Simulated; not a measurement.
**Settings and field gradients in Na2Al2B2O7**

Cell: a measured structure from the Crystallography Open Database (COD), its atoms then relaxed with PBE in this cell.

Space group P-31c (No. 163); a = 4.8113, c = 15.2781 Å, γ = 120.00°.

```
site  Wyckoff  site symmetry       x       y       z
 Na1       2b           -3..  0.0000  0.0000  0.0000
 Na3       2a            3.2  0.0000  0.0000  0.2500
  Al       4f            3..  0.3333  0.6667  0.6372
   B       4f            3..  0.3333  0.6667  0.1024
 O13      12i              1  0.9598  0.6121  0.8976
 O25       2d            3.2  0.6667  0.3333  0.2500
```

One atom of each set is listed.

Reference run. The numbers come from a DFT calculation (PBE, plane waves and PAW, scalar-relativistic, 420 eV cutoff, Γ-centred 5×5×2 k-points, Fermi–Dirac smearing 0.02 eV).

It gives V_zz (10²¹ V/m²) O13 6.57 (η 0.70), B 2.52 (η 0.00), Na1 -1.08 (η 0.00), among others. Each of these runs changes the input as listed (caps on SCF iterations aside):

A. basis.ecutrho_ratio: not typed → 8
B. hamiltonian.xc: pbe → lda; scf.mixing.algorithm: not typed → anderson; scf.mixing.beta: not typed → 0.05; scf.mixing.ndim: not typed → 8

(1) Which of these changes matter for the gradients?

Answers

(1) 

```tsv
run	O13 V_zz (η)	B V_zz (η)	Na1 V_zz (η)	largest change of a gradient tensor, all atoms	note
A	6.58 (0.70)	2.52 (0.00)	-1.08 (0.00)	0.01	converged
B	6.26 (0.74)	2.52 (0.00)	-1.01 (0.00)	0.32	converged; another functional
```

Run B moves them most, on O13 (V_zz from 6.57 to 6.26); against its own size the tensor moves most on Na1 among sites above 0.3 (by 0.07, V_zz from -1.08 to -1.01).

In run B the shift comes from hamiltonian.xc: the other keys steer the path to self-consistency or leave the density as it is.

Time and hardware: 3 timed runs behind this (inputs of 26 atoms) took 15 to 56 s of wall time each, on one thread of Intel Xeon 6975P-C (Granite Rapids). Launch command: `dft run input.yaml --threads 1 --pin off --max-ram 3072MiB --backend cpu --events-out ev --progress --plain --runs-dir out`. The hosts were shared with other jobs. The program was a development build.
